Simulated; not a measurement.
# CdP2: relaxation and properties

This session takes CdP2 and sets out to relax cell and atoms.

Method: DFT PBE, scalar-relativistic, plane waves, PAW.

### Step 1. Starting point

Symmetry: P4_32_12, No. 96, tetragonal system. The conventional cell has a = 5.283 Å, b = 5.283 Å, c = 19.808 Å, α = 90.00°, β = 90.00°, γ = 90.00°. Cd (site symmetry 1) has 4 P at 2.34 to 2.60 Å as nearest neighbours. Around P (site symmetry 1) lie 2 P at 2.23 to 2.44 Å and 2 Cd at 2.52 to 2.58 Å. P (site symmetry 1) is surrounded by 2 P at 2.23 to 2.44 Å and 2 Cd at 2.34 to 2.60 Å.

Coordinates:

```cif
data_structure
_symmetry_space_group_name_H-M 'P4_32_12'
_symmetry_Int_Tables_number 96
_cell_length_a 5.2830
_cell_length_b 5.2830
_cell_length_c 19.8080
_cell_angle_alpha 90.000
_cell_angle_beta 90.000
_cell_angle_gamma 90.000
_cell_volume 552.84
loop_
_atom_site_label
_atom_site_type_symbol
_atom_site_symmetry_multiplicity
_atom_site_Wyckoff_symbol
_atom_site_fract_x
_atom_site_fract_y
_atom_site_fract_z
_atom_site_occupancy
Cd1 Cd 8 b 0.15360 0.62570 0.04780 1
P1 P 8 b 0.80720 0.28780 0.06430 1
P2 P 8 b 0.97630 0.97860 0.12600 1
```

Source of the structure: the Crystallography Open Database.

### Step 2. Probe: one point at the start

input.yaml

```yaml
crystal:
  lattice:
    - [5.283, 0.0, 0.0]
    - [0.0, 5.283, 0.0]
    - [0.0, 0.0, 19.808]
  atoms:
    - { symbol: Cd, position: [0.1536, 0.6257, 0.0478] }
    - { symbol: Cd, position: [0.8743, 0.6536, 0.7978] }
    - { symbol: Cd, position: [0.8464, 0.3743, 0.5478] }
    - { symbol: Cd, position: [0.1257, 0.3464, 0.2978] }
    - { symbol: Cd, position: [0.6536, 0.8743, 0.2022] }
    - { symbol: Cd, position: [0.3743, 0.8464, 0.4522] }
    - { symbol: Cd, position: [0.3464, 0.1257, 0.7022] }
    - { symbol: Cd, position: [0.6257, 0.1536, 0.9522] }
    - { symbol: P, position: [0.8072, 0.2878, 0.0643] }
    - { symbol: P, position: [0.2122, 0.3072, 0.8143] }
    - { symbol: P, position: [0.1928, 0.7122, 0.5643] }
    - { symbol: P, position: [0.7878, 0.6928, 0.3143] }
    - { symbol: P, position: [0.3072, 0.2122, 0.1857] }
    - { symbol: P, position: [0.7122, 0.1928, 0.4357] }
    - { symbol: P, position: [0.6928, 0.7878, 0.6857] }
    - { symbol: P, position: [0.2878, 0.8072, 0.9357] }
    - { symbol: P, position: [0.9763, 0.9786, 0.126] }
    - { symbol: P, position: [0.5214, 0.4763, 0.876] }
    - { symbol: P, position: [0.0237, 0.0214, 0.626] }
    - { symbol: P, position: [0.4786, 0.5237, 0.376] }
    - { symbol: P, position: [0.4763, 0.5214, 0.124] }
    - { symbol: P, position: [0.0214, 0.0237, 0.374] }
    - { symbol: P, position: [0.5237, 0.4786, 0.624] }
    - { symbol: P, position: [0.9786, 0.9763, 0.874] }
basis:
  ecutwfc: 420
kpoints:
  mp_grid: { grid: [4, 4, 1] }
hamiltonian:
  xc: pbe
scf:
  occupations: { method: gaussian, width: 0.1 }
output:
  forces: true
  stress: true
  eigenvalues: true
```

Started as:

```console
> dft run input.yaml --threads 8 --pin off --max-ram 22528MiB --backend cpu --events-out ev --progress --plain --runs-dir out
```

The log of the run, shortened:

```text
Warning: RAYON_NUM_THREADS=8 ignored (pool sized by the plan → 8); use --threads N
[...]
Pseudopotentials: kind: paw
Pseudopotential: Cd, paw, valence charge 20, recommended cutoff 420 eV (normal), Cd.paw
Pseudopotential: P, paw, valence charge 5, recommended cutoff 420 eV (normal), P.paw
Functional definition: PBE
[...]
Crystal: 24 atoms, lattice volume = 552.843 Å³
Basis set: ecut = 420 eV, 10827 PW (Γ), exchange–correlation on 72×72×270 points (8 copies of the dense FFT grid, shifted against one another)
Bands: 144, of which v1, the nominal top of the filled ones, is band 120 counted from 1 (119 counted from 0)
Symmetry: 8 space group operations
Space group: P43212 (ITA 96), of the structure as read, at distance tolerance 8.2e-5 Å
k-points: 6 of 16
[...]
SCF iter   1: F=—  HF=-78126.543130 eV  |F-HF|=—  |Δ(HF+E_count)|=         —  Δρ=1.90e-3  dr2=2.45e-2  ethr=1.77e-3  ⟨swp⟩=8.3  Hψ=4029  notcnv=0  defer=1
[...]
SCF iter   8: F=-78126.544572 eV  HF=-78126.544572 eV  |F-HF|=7.25e-9  |Δ(HF+E_count)|=   1.64e-7  Δρ=8.16e-7  dr2=7.44e-9  ethr=4.17e-11  ⟨swp⟩=11.2  Hψ=3305  notcnv=0
[...]
SCF converged after 8 iterations
Free energy (F): -78126.544572 eV
[...]
E sigma→0 (E₀):  -78126.544572 eV
Fermi energy:    7.826081 eV
[...]
--- Forces (eV/Å), atoms counted from 1 ---
  atom   1  Cd    -1.19841617     0.29762541    -1.13113547
  atom   2  Cd    -0.29762541    -1.19841617    -1.13113547
  atom   3  Cd     1.19841617    -0.29762541    -1.13113547
  atom   4  Cd     0.29762541     1.19841617    -1.13113547
  atom   5  Cd    -1.19841617    -0.29762541     1.13113547
  atom   6  Cd    -0.29762541     1.19841617     1.13113547
  atom   7  Cd     1.19841617     0.29762541     1.13113547
  atom   8  Cd     0.29762541    -1.19841617     1.13113547
[...]
--- Stress (GPa, compression-positive) ---
        1.149244       0.000000       0.000000
        0.000000       1.149244       0.000000
        0.000000       0.000000       4.723281
  P = ⅓ Tr σ = 2.3406 GPa (23.406 kbar)
--- Band table (eV; the first three rows and the last of 6) ---
[...]
```

Run time: 7.4 s. Hardware: 8 threads of Intel Xeon at 2.70GHz, shared host; peak memory 2 GiB.

Read-out: pressure 2.3 GPa, largest force 2.99 eV/Å, gap on this mesh 1.15 eV. Stress or forces are large, so a loose relaxation on a coarse mesh comes first.

### Step 3. Coarse relaxation

input.yaml: that of step 2 with these lines changed.

```diff
@@ -42 +42,6 @@
   eigenvalues: true
+relax:
+  adjacent_minimum: "off"
+  f_tol: 0.05
+  max_steps: 80
+  cell: { stress_tol: 0.5 }
```

Started as:

```console
> dft run input.yaml --threads 8 --pin off --max-ram 22528MiB --backend cpu --events-out ev --progress --plain --runs-dir out
```

The log of the run:

```text
Warning: RAYON_NUM_THREADS=8 ignored (pool sized by the plan → 8); use --threads N
Engine: dft, x86_64-unknown-linux-gnu
[... 4 set-up lines as earlier in the session ...]
  parameter kappa = 0.804
  parameter beta = 0.06672455060314922
  exchange = pbe_x(kappa = kappa, mu = beta*pi^2/3)
  correlation = pbe_c(beta = beta)
Crystal: 24 atoms, lattice volume = 552.843 Å³
Basis set: ecut = 420 eV, 10827 PW (Γ), exchange–correlation on 72×72×270 points (8 copies of the dense FFT grid, shifted against one another)
Bands: 144, of which v1, the nominal top of the filled ones, is band 120 counted from 1 (119 counted from 0)
[... 2 set-up lines as earlier in the session ...]
k-points: 6 of 16
Non-local potential: Cd, projectors of the file, l = 0: 3, l = 1: 2, l = 2: 2, l = 3: 1
Non-local potential: P, projectors of the file, l = 0: 2, l = 1: 2, l = 2: 2
PAW form: soft (Blöchl's): semilocal exchange-correlation on the pseudo side does not see the compensation charge
PAW one-centre angular grid: Cd, 590 points (default); XC on 64 Gauss nodes
PAW one-centre angular grid: P, 110 points (default); XC on 64 Gauss nodes
Initial density: superposition of atomic densities (neutral atoms: chi_scale 0, normalization atom), corrected by the library's trained network
Initial wavefunctions: pseudopotential atomic-orbital guess
Functional: x = pbe(κ = 0.804, μ = 0.2195149727645171), c = pbe(β = 0.06672455060314922)
SCF iter   1: F=—  HF=-78126.543130 eV  |F-HF|=—  |Δ(HF+E_count)|=         —  Δρ=1.90e-3  dr2=2.45e-2  ethr=1.77e-3  ⟨swp⟩=8.3  Hψ=4029  notcnv=0  defer=1
preconditioner: auto → Resta (q_TF=auto, 2.374 Å⁻¹)  ε∞=5.7  [insulator: Δε(μ)=1.148 eV  Ē_g=9.715 eV  σ=0.100 eV  W_gap=1.00  n_scr=110 (ndim 8)  ℏωp=21.0 eV  f_vac=0.069  D(μ)=0.00/eV (n_scr^D=0)  ε∞_Penn≈5.7]
SCF iter   2: F=—  HF=-78126.543493 eV  |F-HF|=—  |Δ(HF+E_count)|=   3.63e-4  Δρ=1.02e-3  dr2=6.30e-3  ethr=1.02e-5  ⟨swp⟩=3.0  Hψ=1596  notcnv=0  defer=1
SCF iter   3: F=—  HF=-78126.544157 eV  |F-HF|=—  |Δ(HF+E_count)|=   6.64e-4  Δρ=2.24e-4  dr2=3.30e-4  ethr=2.62e-6  ⟨swp⟩=2.3  Hψ=1270  notcnv=0  defer=1
SCF iter   4: F=—  HF=-78126.544272 eV  |F-HF|=—  |Δ(HF+E_count)|=   1.15e-4  Δρ=8.43e-5  dr2=5.40e-5  ethr=1.37e-7  ⟨swp⟩=2.0  Hψ=1196  notcnv=0  defer=1
SCF iter   5: F=—  HF=-78126.544569 eV  |F-HF|=—  |Δ(HF+E_count)|=   2.96e-4  Δρ=3.55e-5  dr2=6.29e-6  ethr=2.25e-8  ⟨swp⟩=2.0  Hψ=1285  notcnv=0  defer=1
SCF iter   6: F=—  HF=-78126.544571 eV  |F-HF|=—  |Δ(HF+E_count)|=   2.42e-6  Δρ=1.21e-5  dr2=1.10e-6  ethr=2.62e-9  ⟨swp⟩=2.0  Hψ=1432  notcnv=0  defer=1
SCF iter   7: F=—  HF=-78126.544572 eV  |F-HF|=—  |Δ(HF+E_count)|=   1.16e-6  Δρ=3.16e-6  dr2=1.10e-7  ethr=4.57e-10  ⟨swp⟩=2.0  Hψ=1270  notcnv=0  defer=1
SCF iter   8: F=-78126.544572 eV  HF=-78126.544572 eV  |F-HF|=7.22e-9  |Δ(HF+E_count)|=   1.64e-7  Δρ=8.16e-7  dr2=7.44e-9  ethr=4.17e-11  ⟨swp⟩=12.0  Hψ=3843  notcnv=0
SCF 1 converged in 8 iterations: F = -78126.544572 eV  dr2 = 7.44e-9
relax step   1: F+E_penalty+E_count = -78126.54457231 eV  Δ(F+E_penalty+E_count) = +0.000e0 eV  max|allowed force component| = 2.280e0 eV/Å  Δτ_max = 0.0000 Å  P = +2.341 GPa  Ω = 552.843 Å³  (8 SCF iters, dr2 threshold 1.00e-7 eV, accepted)
[... 14 lines left out ...]
relax step   2: F+E_penalty+E_count = -78129.50303779 eV  Δ(F+E_penalty+E_count) = -2.958e0 eV  max|allowed force component| = 7.384e-1 eV/Å  Δτ_max = 0.1948 Å  P = -0.514 GPa  Ω = 576.794 Å³  energy of the carried Pulay correction = -5.039e-3 eV  (7 SCF iters, dr2 threshold 2.40e-6 eV, accepted)
[... 12 lines left out ...]
relax step   3: F+E_penalty+E_count = -78130.09010257 eV  Δ(F+E_penalty+E_count) = -5.871e-1 eV  max|allowed force component| = 2.600e-1 eV/Å  Δτ_max = 0.1686 Å  P = +1.772 GPa  Ω = 558.673 Å³  energy of the carried Pulay correction = -1.247e-3 eV  (7 SCF iters, dr2 threshold 2.40e-6 eV, accepted)
[... 11 lines left out ...]
relax step   4: F+E_penalty+E_count = -78130.21783780 eV  Δ(F+E_penalty+E_count) = -1.277e-1 eV  max|allowed force component| = 1.202e-1 eV/Å  Δτ_max = 0.0298 Å  P = +0.158 GPa  Ω = 571.659 Å³  energy of the carried Pulay correction = -3.977e-3 eV  (6 SCF iters, dr2 threshold 2.40e-6 eV, accepted)
[... 11 lines left out ...]
relax step   5: F+E_penalty+E_count = -78130.23132394 eV  Δ(F+E_penalty+E_count) = -1.349e-2 eV  max|allowed force component| = 4.803e-2 eV/Å  Δτ_max = 0.0441 Å  P = +0.052 GPa  Ω = 573.077 Å³  energy of the carried Pulay correction = -4.271e-3 eV  (6 SCF iters, dr2 threshold 9.02e-7 eV, accepted)
[... 8 lines left out ...]
relax step   6: F+E_penalty+E_count = -78130.23593459 eV  Δ(F+E_penalty+E_count) = -4.611e-3 eV  max|allowed force component| = 4.803e-2 eV/Å  Δτ_max = 0.0000 Å  P = +0.057 GPa  Ω = 573.077 Å³  stress off target by 9.93e-2 GPa  SCF on the basis re-selected at this cell (its energy is not comparable with the rows above)  (4 SCF iters)
basis re-selected at this cell: Δ(F+E_penalty+E_count) = -4.611e-3 eV, ΔP = +0.005 GPa vs the last step (what re-selecting the basis moved, of the pressure what is left beyond the Pulay correction that the steps carried, after the strain that the cell walked since its last selection, with what the two solves' SCF thresholds leave and, on support functions, any second-order correction that the steps lacked; it is no measure of the basis error at this ecutwfc). This SCF's stress stands 9.93e-2 GPa from its target on what of the cell is left free (relax.cell.stress_tol is 5.00e-1 GPa) and its largest allowed force component is 4.80e-2 eV/Å (relax.f_tol is 5.00e-2 eV/Å): within both
SCF converged after 4 iterations
Free energy (F): -78130.235935 eV
Harris-Foulkes:  -78130.235935 eV  (|F-HF|=1.01e-8)
Internal energy: -78130.235935 eV  (E = F + TS)
E sigma→0 (E₀):  -78130.235935 eV
Fermi energy:    7.696015 eV
--- Per-component energies (eV) ---
  E_band       = -4124.395227
  E_kinetic    = 5155.778025
  E_local      = -34543.159391  (includes V_loc(G=0)·N_el)
  E_nonlocal   = 799.589215
  E_hartree    = 15817.312544
  E_xc         = -2397.004796
  E_vxc        = -2743.978010  (∫ρ·V_xc dr)
  E_paw        = -41766.696375  (= ΣΔE_a)
  E_vpaw       = -4427.258917  (= ΣTr[D̂ρ^β])
  E_aug_tail   = 0.000153  (compensation charges beyond the density's cutoff)
  E_ewald      = -21196.055310
  E_smearing   = -0.000000  (= −TS)
  E_closure    = -0.000000  (closes the sum)
  Σ components = -78130.235935   (vs F -78130.235935, Δ=0.00e0)
--- Forces (eV/Å), atoms counted from 1 ---
  atom   1  Cd     0.00120788     0.00168970     0.00271371
  atom   2  Cd    -0.00168970     0.00120788     0.00271371
  atom   3  Cd    -0.00120788    -0.00168970     0.00271371
  atom   4  Cd     0.00168970    -0.00120788     0.00271371
  atom   5  Cd     0.00120788    -0.00168970    -0.00271371
  atom   6  Cd    -0.00168970    -0.00120788    -0.00271371
  atom   7  Cd    -0.00120788     0.00168970    -0.00271371
  atom   8  Cd     0.00168970     0.00120788    -0.00271371
  atom   9  P      0.01189435     0.01944883     0.02454029
  atom  10  P     -0.01944883     0.01189435     0.02454029
  atom  11  P     -0.01189435    -0.01944883     0.02454029
  atom  12  P      0.01944883    -0.01189435     0.02454029
  atom  13  P      0.01189435    -0.01944883    -0.02454029
  atom  14  P     -0.01944883    -0.01189435    -0.02454029
  atom  15  P     -0.01189435     0.01944883    -0.02454029
  atom  16  P      0.01944883     0.01189435    -0.02454029
  atom  17  P     -0.02215709    -0.00871394     0.04803225
  atom  18  P      0.00871394    -0.02215709     0.04803225
  atom  19  P      0.02215709     0.00871394     0.04803225
  atom  20  P     -0.00871394     0.02215709     0.04803225
  atom  21  P     -0.02215709     0.00871394    -0.04803225
  atom  22  P      0.00871394     0.02215709    -0.04803225
  atom  23  P      0.02215709    -0.00871394    -0.04803225
  atom  24  P     -0.00871394    -0.02215709    -0.04803225
  max |Σ_I F_I| component: 7.98e-17 eV/Å
--- Stress (GPa, compression-positive) ---
        0.099326       0.000000       0.000000
        0.000000       0.099326       0.000000
        0.000000       0.000000      -0.026589
  P = ⅓ Tr σ = 0.0574 GPa (0.574 kbar)
--- Band table (eV; the first three rows and the last of 6) ---
  k-point 0: bands = ["-95.0717", "-95.0717", "-95.0717", "-95.0717", "-95.0716", "-95.0716", "-95.0716", "-95.0716", "-56.1371", "-56.1371", "-56.1371", "-56.1371", "-56.1370", "-56.1370", "-56.1370", "-56.1369", "-56.1281", "-56.1281", "-56.1281", "-56.1281", "-56.1280", "-56.1280", "-56.1280", "-56.1279", "-56.1228", "-56.1228", "-56.1228", "-56.1227", "-56.1227", "-56.1227", "-56.1227", "-56.1226", "-6.2101", "-6.1264", "-6.1264", "-6.0342", "-3.8202", "-3.7291", "-3.7291", "-3.6581", "-3.4374", "-3.4209", "-3.4209", "-3.3936", "-1.7215", "-1.6458", "-1.6458", "-1.5185", "-1.2453", "-1.2411", "-1.2411", "-1.2154", "-1.1925", "-1.1655", "-1.1595", "-1.1595", "-1.1502", "-1.1502", "-1.1469", "-1.1316", "-1.1125", "-1.1125", "-1.1092", "-1.1064", "-1.0650", "-1.0641", "-1.0432", "-1.0432", "-0.9931", "-0.9725", "-0.9725", "-0.9489", "-0.9449", "-0.9431", "-0.9431", "-0.9379", "-0.9259", "-0.7964", "-0.7964", "-0.7761", "-0.7487", "-0.7180", "-0.7180", "-0.6495", "0.6045", "0.8688", "0.8688", "1.3490", "1.8738", "1.9858", "1.9858", "2.1272", "2.4573", "2.5126", "2.5126", "2.5188", "2.7218", "3.1540", "3.1540", "3.7928", "4.1133", "4.4235", "4.4235", "4.4956", "4.6519", "4.9581", "5.0100", "5.0100", "5.2821", "5.4028", "5.5725", "5.5725", "5.7219", "5.7803", "5.7803", "6.4375", "6.4375", "6.4669", "6.5014", "6.8225", "8.4521", "8.4912", "8.6543", "8.7865", "8.7865", "8.8215", "8.8215", "9.2052", "9.2798", "9.3415", "9.3967", "9.3967", "10.0179", "10.1233", "10.2508", "10.2508", "10.8240", "10.8240", "11.0313", "11.2181", "11.3946", "11.3946", "11.4068", "11.5584"]
[... 3 lines left out ...]
--- Relaxed structure (5 steps of the walk, 5 accepted, 1 SCFs on fresh bases) ---
  F+E_penalty+E_count = -78130.23593459 eV   max|allowed force component| = 4.803e-2 eV/Å   (the final SCF, on the basis selected at the relaxed cell)
  cell:  # Å, volume = 573.0769 Å³
    - [5.352885052076249, 0.0, 0.0]
    - [0.0, 5.352885052076249, 1.9835377157856024e-33]
    - [0.0, 7.437046199939657e-33, 20.000326034434437]
  atoms:
    - { symbol: Cd, position: [0.12845471227022265, 0.6510513178520984, 0.04868570237298878] }
    - { symbol: Cd, position: [0.8489486821479015, 0.6284547122702224, 0.7986857023729887] }
    - { symbol: Cd, position: [0.8715452877297774, 0.34894868214790176, 0.5486857023729886] }
    - { symbol: Cd, position: [0.1510513178520983, 0.3715452877297773, 0.2986857023729888] }
    - { symbol: Cd, position: [0.6284547122702224, 0.8489486821479015, 0.20131429762701122] }
    - { symbol: Cd, position: [0.34894868214790176, 0.8715452877297774, 0.45131429762701125] }
    - { symbol: Cd, position: [0.3715452877297773, 0.1510513178520983, 0.7013142976270115] }
    - { symbol: Cd, position: [0.6510513178520984, 0.12845471227022265, 0.9513142976270111] }
    - { symbol: P, position: [0.7858346475033939, 0.30770060622276707, 0.06504950507791928] }
    - { symbol: P, position: [0.1922993937772329, 0.2858346475033939, 0.8150495050779194] }
    - { symbol: P, position: [0.214165352496606, 0.6922993937772332, 0.5650495050779194] }
    - { symbol: P, position: [0.8077006062227672, 0.714165352496606, 0.3150495050779193] }
    - { symbol: P, position: [0.2858346475033939, 0.1922993937772329, 0.18495049492208074] }
    - { symbol: P, position: [0.6922993937772332, 0.214165352496606, 0.43495049492208077] }
    - { symbol: P, position: [0.714165352496606, 0.8077006062227672, 0.6849504949220807] }
    - { symbol: P, position: [0.30770060622276707, 0.7858346475033939, 0.9349504949220808] }
    - { symbol: P, position: [0.981036666327335, 1.0233508538583618, 0.12347505614692367] }
    - { symbol: P, position: [0.4766491461416382, 0.48103666632733505, 0.8734750561469238] }
    - { symbol: P, position: [0.018963333672664978, -0.023350853858361727, 0.6234750561469237] }
    - { symbol: P, position: [0.5233508538583617, 0.518963333672665, 0.3734750561469237] }
    - { symbol: P, position: [0.48103666632733505, 0.4766491461416382, 0.12652494385307636] }
    - { symbol: P, position: [-0.023350853858361727, 0.018963333672664978, 0.3765249438530764] }
    - { symbol: P, position: [0.518963333672665, 0.5233508538583617, 0.6265249438530764] }
    - { symbol: P, position: [1.0233508538583618, 0.981036666327335, 0.8765249438530763] }
```

It took 45 s on 8 threads of Intel Xeon at 2.70GHz, shared host; peak memory 2 GiB.

Step by step:

| step | E - E(step 1) (eV/cell) | largest force component (eV/Å) | pressure (GPa) | volume (Å³) |
| --- | --- | --- | --- | --- |
| 1 | 0.0000 | 2.2801 | 2.34 | 552.84 |
| 2 | -2.9585 | 0.7384 | -0.51 | 576.79 |
| 3 | -3.5455 | 0.2600 | 1.77 | 558.67 |
| 4 | -3.6733 | 0.1202 | 0.16 | 571.66 |
| 5 | -3.6868 | 0.0480 | 0.05 | 573.08 |
| 6 | -3.6914 | 0.0480 | 0.06 | 573.08 |

Step 1 is the start. Step 6 repeats the geometry before it on a plane-wave basis chosen anew for that cell, so its energy need not be comparable with the rows above.

|  | before | after | change |
| --- | --- | --- | --- |
| a (Å) | 5.283 | 5.353 | +1.3 % |
| b (Å) | 5.283 | 5.353 | +1.3 % |
| c (Å) | 19.808 | 20.000 | +1.0 % |
| volume (Å³/atom) | 23.04 | 23.88 | +3.7 % |
| shortest distance (Å) | 2.227 | 2.185 | -1.9 % |
| space group (0.01 Å) | P4_32_12 | P4_32_12 | same |

Forces and stress were held to the start's 8 operations: a distortion of lower symmetry was not tested.

(Continued in part 2 of 2.)
